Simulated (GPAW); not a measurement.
## WO3 in GPAW: the effect of functional

WO3:

```
W O
1.0
     3.80620    0.00000    0.00000
     0.00000    3.80620    0.00000
     0.00000    0.00000    3.80620
W O
1 3
Direct
  0.00000 0.00000 0.00000
  0.50000 0.00000 0.00000
  0.00000 0.50000 0.00000
  0.00000 0.00000 0.50000
```

The cell comes from a database or a generator and needn't be the stable form of this composition.

Alike in all runs:

* Program: GPAW 26.7.0
* Task: optical spectrum
* Cutoff: 650 eV
* Basis: pw
* k mesh: 6 × 6 × 6
* Occupations: fermi-dirac, width 0.001 eV
* Spin: no spin polarisation

Task: One run gave: gap on the mesh 0.52 eV. Which functional did it use?
A. RPBE
B. PBEsol
C. PBE

Result: B.

```csv
functional,potentials or basis,gap on the mesh (eV)
PBE,GPAW PAW data sets (gpaw-data 1.2.1),0.60
RPBE,the program's PAW data sets (release 1.2.1) made for this functional,0.63
PBEsol,PAW data sets generated in the run's folder for this functional,0.52
```

Caveats: the long-wavelength limit can be off by several per cent where d states take part; independent-particle spectra lack excitons; spin-orbit coupling is left out, which moves the levels of the heavy elements; an odd mesh through Γ misses points on the zone boundary, where band edges often lie.

Run times: 3 timed runs behind this (inputs of 4 atoms) needed 3.4 min of wall time each, on one thread of Arm Neoverse V1. The hosts were shared with other jobs.
